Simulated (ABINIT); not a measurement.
# BaSi (Cmcm) in ABINIT: optical spectrum with PBE

Aim: the optical spectrum of BaSi with PBE.

All numbers are computed with ABINIT 10.8.3 (patched build); they aren't measurements. Logs are shortened: lines on timing, memory, paths and dates and some standing lists are left out, and cuts for length are marked. The log counts tension as positive stress, the text compression.

### 1 Starting point

Symmetry: Cmcm, No. 63, orthorhombic system. Conventional cell: a = 5.028 Å, b = 11.929 Å, c = 4.131 Å, α = 90.00°, β = 90.00°, γ = 90.00°. Ba (site symmetry m2m) is surrounded by 7 Si at 3.38 to 3.55 Å. Si (site symmetry m2m) is surrounded by 2 Si at 2.54 Å.

### 2 Optical spectrum, PBE

run.abi

```
ndtset 3

pp_dirpath "./"
pseudos "Ba.upf, Si.upf"

acell 3*1.0 Angstrom
rprim
     2.5140000000    -5.9645000000     0.0000000000
     2.5140000000     5.9645000000     0.0000000000
     0.0000000000     0.0000000000     4.1310000000
ntypat 2
znucl 56 14
natom 4
typat 1 1 2 2
chkprim 0
chksymtnons 0
tolsym 1.0e-6
xred
   0.1400000000   0.8600000000            1/4
   0.8600000000   0.1400000000            3/4
   0.4380000000   0.5620000000            1/4
   0.5620000000   0.4380000000            3/4

ecut 18.0

ngkpt 8 8 8
nshiftk 1
shiftk 0.0 0.0 0.0
istwfk *1

ixc 11

occopt 3
tsmear 0.05 eV

nstep 80

iomode 3
prteig 0
prtebands 0

nband1 18
tolvrs1 1.0e-12
prtden1 1
prtwf1 0
kptopt1 1

iscf2 -3
getden2 1
nband2 30
nbdbuf2 4
tolwfr2 1.0e-12
nstep2 120
prtden2 0
kptopt2 1

optdriver3 8
wfk_task3 "wfk_optics_fullbz"
getwfk3 2
nband3 26
kptopt3 1
prtevk3 1
inclvkb3 2
```

optic.abi

```
&FILES
 ddkfile_1 = 'runo_DS3_1_EVK.nc',
 ddkfile_2 = 'runo_DS3_2_EVK.nc',
 ddkfile_3 = 'runo_DS3_3_EVK.nc',
 wfkfile = 'runo_DS3_WFK.nc'
/
&PARAMETERS
 broadening = 0.007350,
 domega = 0.002,
 maxomega = 0.8,
 scissor = 0.000000,
 tolerance = 0.002
/
&COMPUTATIONS
 num_lin_comp = 3,
 lin_comp = 11,22,33,
 num_nonlin_comp = 0
/
```

Potentials or basis: PseudoDojo NC SR PBE v0.4.1 standard.

Started as:

```
$ abinit run.abi > log 2>&1
$ optic optic.abi > optic.log 2>&1
```

run.abo:

```text
.Version 10.8.3 of ABINIT
 DATASET    1 : space group Cm c m (# 63); Bravais oC (1-face-center ortho.)
================================================================================
 Values of the parameters that define the memory need for DATASET  1.
     intxc =       0    ionmov =       0      iscf =       7    lmnmax =       6
     lnmax =       6     mgfft =      48  mpssoang =       3    mqgrid =    3001
     natom =       4  nloc_mem =       1    nspden =       1   nspinor =       1
    nsppol =       1      nsym =       8    n1xccc =    2501    ntypat =       2
    occopt =       3   xclevel =       2
       mpw =        3080          nfft =       69120          nkpt =         105
================================================================================
================================================================================
[... 13 lines left out ...]
 DATASET    3 : space group Cm c m (# 63); Bravais oC (1-face-center ortho.)
================================================================================
 Values of the parameters that define the memory need for DATASET  3.
     intxc =       0    ionmov =       0      iscf =       7    lmnmax =       6
     lnmax =       6     mgfft =      48  mpssoang =       3    mqgrid =    3001
     natom =       4  nloc_mem =       1    nspden =       1   nspinor =       1
    nsppol =       1      nsym =       8    n1xccc =    2501    ntypat =       2
    occopt =       3   xclevel =       2
       mpw =        3080          nfft =       69120          nkpt =         105
================================================================================
================================================================================

--------------------------------------------------------------------------------
------------- Echo of variables that govern the present computation ------------
--------------------------------------------------------------------------------
 -outvars: echo values of preprocessed input variables --------
            acell      1.8897261259E+00  1.8897261259E+00  1.8897261259E+00 Bohr
              amu      1.37327000E+02  2.80855000E+01
          chkprim           0
      chksymtnons           0
             ecut      1.80000000E+01 Hartree
           getden1          0
           getden2          1
           getden3          0
           getwfk1          0
           getwfk2          0
           getwfk3          2
             iscf1          7
             iscf2         -3
             iscf3          7
                       outvar_i_n : Printing only first  50 k-points.
              ixc          11
           jdtset        1    2    3
                       outvar_i_n : Printing only first  50 k-points.
         kptrlatt        8    0    0      0    8    0      0    0    8
          kptrlen      6.24516690E+01
            natom           4
            nband1         18
            nband2         30
            nband3         26
           nbdbuf1          0
           nbdbuf2          4
           nbdbuf3          0
           ndtset           3
            ngfft          48      48      30
             nkpt         105
            nstep1         80
            nstep2        120
            nstep3         80
             nsym           8
           ntypat           2
                       prtocc : prtvol=0, do not print more k-points.
                       prtocc : prtvol=0, do not print more k-points.
                       prtocc : prtvol=0, do not print more k-points.
           occopt           3
        optdriver1          0
        optdriver2          0
        optdriver3          8
           prtden1          1
           prtden2          0
           prtden3          1
        prtebands           0
           prteig           0
           prtevk1          0
           prtevk2          0
           prtevk3          1
            prtwf1          0
            prtwf2          1
            prtwf3          1
            rprim      2.5140000000E+00 -5.9645000000E+00  0.0000000000E+00
                       2.5140000000E+00  5.9645000000E+00  0.0000000000E+00
                       0.0000000000E+00  0.0000000000E+00  4.1310000000E+00
          spgroup          63
           tolsym      1.00000000E-06
           tolvrs1     1.00000000E-12
           tolvrs2     0.00000000E+00
           tolvrs3     0.00000000E+00
           tolwfr1     0.00000000E+00
           tolwfr2     1.00000000E-12
           tolwfr3     0.00000000E+00
           tsmear      1.83746611E-03 Hartree
[... 264 lines left out ...]
- [  0.0000000,   0.0000000,   7.8064586, ]
lattice_lengths: [  12.23157,   12.23157,    7.80646, ]
lattice_angles: [ 90.000,  90.000, 134.290, ] # degrees, (23, 13, 12)
lattice_volume:   8.3602855E+02
convergence: {deltae:  0.000E+00, res2:  0.000E+00, residm:  9.998E-13, diffor:  0.000E+00, }
etotal    :  -6.47049490E+01
entropy   :   0.00000000E+00
fermie    :   2.26028295E-01
cartesian_stress_tensor: null
pressure_GPa: null
xred      :
- [  1.4000E-01,   8.6000E-01,   2.5000E-01, Ba]
- [  8.6000E-01,   1.4000E-01,   7.5000E-01, Ba]
- [  4.3800E-01,   5.6200E-01,   2.5000E-01, Si]
- [  5.6200E-01,   4.3800E-01,   7.5000E-01, Si]
cartesian_forces: null
force_length_stats: {min: null, max: null, mean: null, }
...

 Integrated electronic density in atomic spheres:
 ------------------------------------------------
 Atom  Sphere_radius  Integrated_density
    1        2.00000          5.26433368
    2        2.00000          5.26433368
    3        2.00000          1.65090679
    4        2.00000          1.65090679
================================================================================

 ----iterations are completed or convergence reached----

 Mean square residual over all n,k,spin=   52.424E-14; max=  99.977E-14
 reduced coordinates (array xred) for    4 atoms
       0.140000000000      0.860000000000      0.250000000000
       0.860000000000      0.140000000000      0.750000000000
       0.438000000000      0.562000000000      0.250000000000
       0.562000000000      0.438000000000      0.750000000000

 cartesian coordinates (angstrom) at end:
    1      2.51400000000000     4.29444000000000     1.03275000000000
    2      2.51400000000000    -4.29444000000000     3.09825000000000
    3      2.51400000000000     0.73959800000000     1.03275000000000
    4      2.51400000000000    -0.73959800000000     3.09825000000000
 length scales=  1.889726125908  1.889726125908  1.889726125908 bohr
              =  1.000000000000  1.000000000000  1.000000000000 angstroms
 Eigenvalues (hartree) for nkpt= 105  k points:
 kpt#   1, nband= 30, wtk=  0.00195, kpt=  0.0000  0.0000  0.0000 (reduced coord)
  -0.80695   -0.80205   -0.28187   -0.26591   -0.26085   -0.25917   -0.25042   -0.24782
  -0.11056    0.03884    0.15745    0.16863    0.16884    0.20273    0.27337    0.27432
   0.30450    0.32059    0.34392    0.34427    0.35108    0.35435    0.35537    0.37118
   0.40178    0.44606    0.45005    0.48087    0.48373    0.51578
      occupation numbers for kpt#   1
   2.00000    2.00000    2.00000    2.00000    2.00000    2.00000    2.00000    2.00000
   2.00000    2.00000    2.00000    2.00000    2.00000    1.99999    0.00000    0.00000
   0.00000    0.00000    0.00000    0.00000    0.00000    0.00000    0.00000    0.00000
   0.00000    0.00000    0.00000    0.00000    0.00000    0.00000
 prteigrs : prtvol=0 or 1, do not print more k-points.

--- !EnergyTerms
iteration_state     : {dtset: 2, }
comment             : Components of total free energy in Hartree
kinetic             :  1.61079595230448E+01
hartree             :  6.81513274668491E+00
xc                  : -1.64545777827263E+01
Ewald energy        : -5.23660354081382E+01
psp_core            :  2.41774537451558E+00
local_psp           : -2.92350844609500E+01
non_local_psp       :  8.01027566739004E+00
internal            : -6.47045843401792E+01
'-kT*entropy'       : -3.64696530485362E-04
total_energy        : -6.47049490367096E+01
...

--- !EnergyTermsDC
iteration_state     : {dtset: 2, }
comment             : '"Double-counting" decomposition of free energy'
band_energy         : -5.17204607665370E+00
Ewald energy        : -5.23660354081382E+01
psp_core            :  2.41774537451558E+00
xc_dc               : -9.58424823391903E+00
internal            : -6.47045843441954E+01
'-kT*entropy'       : -3.64696530485362E-04
total_energy_dc     : -6.47049490407259E+01
...

================================================================================
== DATASET  3 ==================================================================

--- !DatasetInfo
iteration_state: {dtset: 3, }
dimensions: {natom: 4, nkpt: 105, mband: 26, nsppol: 1, nspinor: 1, nspden: 1, mpw: 3080, }
cutoff_energies: {ecut:  18.0, pawecutdg:  -1.0, }
electrons: {nelect:   2.80000000E+01, charge:   0.00000000E+00, occopt:   3.00000000E+00, tsmear:   1.83746611E-03, }
meta: {optdriver: 8, wfk_task: 7, }
...

 mkfilename : getwfk/=0, take file _WFK from output of DATASET   2.

 Exchange-correlation functional for the present dataset will be:
  GGA: Perdew-Burke-Ernzerhof functional - ixc=11
  J.P.Perdew, K.Burke, M.Ernzerhof, PRL 77, 3865 (1996)

--------------------------------------------------------------------------------

 Computation of velocity matrix elements (DDK)

 Parameters extracted from the Abinit header:
    ecut:     18.0
    nkpt:    512
    mband:   30
    nsppol:  1
    nspinor: 1
    useylm:  0
    inclvkb: 2
    bmin: 1, bmax: 30
    Computing diagonal and off-diagonal matrix elements
    Between band index bmin: 1, bmax: 30

== END DATASET(S) ==============================================================
================================================================================

 -outvars: echo values of variables after computation  --------
            acell      1.8897261259E+00  1.8897261259E+00  1.8897261259E+00 Bohr
           etotal1    -6.4704949041E+01
           etotal2    -6.4704949041E+01
           etotal3     0.0000000000E+00
            fcart1     1.1660358836E-20 -1.6901459043E-04 -0.0000000000E+00
                      -1.1660358836E-20  1.6901459043E-04 -0.0000000000E+00
                      -6.5629431190E-19 -8.6067355224E-03 -0.0000000000E+00
                       6.5629431190E-19  8.6067355224E-03 -0.0000000000E+00
            fcart3     0.0000000000E+00  0.0000000000E+00  0.0000000000E+00
                       0.0000000000E+00  0.0000000000E+00  0.0000000000E+00
                       0.0000000000E+00  0.0000000000E+00  0.0000000000E+00
                       0.0000000000E+00  0.0000000000E+00  0.0000000000E+00
            rprim      2.5140000000E+00 -5.9645000000E+00  0.0000000000E+00
                       2.5140000000E+00  5.9645000000E+00  0.0000000000E+00
                       0.0000000000E+00  0.0000000000E+00  4.1310000000E+00
           strten1    -2.8515118626E-05 -1.2411781779E-05 -1.0676498038E-05
                       0.0000000000E+00  0.0000000000E+00  0.0000000000E+00
           strten3     0.0000000000E+00  0.0000000000E+00  0.0000000000E+00
                       0.0000000000E+00  0.0000000000E+00  0.0000000000E+00
           xangst      2.5140000000E+00  4.2944400000E+00  1.0327500000E+00
                       2.5140000000E+00 -4.2944400000E+00  3.0982500000E+00
                       2.5140000000E+00  7.3959800000E-01  1.0327500000E+00
                       2.5140000000E+00 -7.3959800000E-01  3.0982500000E+00
             xred      1.4000000000E-01  8.6000000000E-01  2.5000000000E-01
                       8.6000000000E-01  1.4000000000E-01  7.5000000000E-01
                       4.3800000000E-01  5.6200000000E-01  2.5000000000E-01
                       5.6200000000E-01  4.3800000000E-01  7.5000000000E-01
 Calculation completed.
```

Wall time 8.8 min (1 thread of Arm Neoverse V1, shared host); peak memory 0.83 GiB.

What came out:

* Free energy: -1760.7114 eV
* Pressure: 0.5 GPa
* Largest force: 0.443 eV/Å
* Band gap on the k mesh: none (metal or under the smearing width)

Forces on the atoms (eV/Å):
```
Ba   0.000 -0.009  0.000
Ba   0.000  0.009  0.000
Si   0.000 -0.443  0.000
Si   0.000  0.443  0.000
```

Stress tensor (GPa, compression positive):
```
0.84 0.00 0.00
0.00 0.37 0.00
0.00 0.00 0.31
```

Dielectric function (mean over the directions given):
| energy (eV) | real part | imaginary part |
| --- | --- | --- |
| 0.33 | 21.53 | 6.19 |
| 0.98 | 15.49 | 12.06 |
| 1.63 | 10.99 | 12.49 |
| 2.29 | 7.85 | 13.93 |
| 2.94 | 3.33 | 12.58 |
| 3.70 | 0.13 | 10.80 |
| 4.35 | -1.81 | 7.83 |
| 5.01 | -1.95 | 6.25 |
| 5.66 | -2.03 | 4.80 |
| 6.31 | -2.31 | 3.75 |
| 7.08 | -1.94 | 2.52 |
| 7.73 | -1.51 | 1.79 |
| 8.38 | -1.10 | 1.21 |
| 9.03 | -0.75 | 0.85 |
| 9.69 | -0.36 | 0.59 |
| 10.45 | 0.02 | 0.41 |
| 11.10 | 0.37 | 0.30 |
| 11.76 | 0.68 | 0.25 |
| 12.41 | 1.11 | 0.26 |
| 13.06 | 1.65 | 0.55 |
| 13.82 | 1.56 | 1.63 |
| 14.48 | 0.89 | 1.55 |
| 15.13 | 0.94 | 1.40 |
| 15.78 | 1.01 | 1.75 |
| 16.44 | 0.49 | 1.80 |
| 17.20 | 0.09 | 1.54 |
| 17.85 | 0.23 | 1.33 |
| 18.50 | 0.03 | 1.37 |
| 19.16 | -0.12 | 1.19 |
| 19.92 | -0.33 | 0.97 |

Caveat: this set's barium file shifts pressures by 1 GPa against other sets; the intraband (Drude) term is left out; this release of the barium file is off; spectra need much finer meshes, so this one isn't converged; independent-particle spectra lack excitons. The run has no spin-orbit coupling, so splittings on Ba are missing.
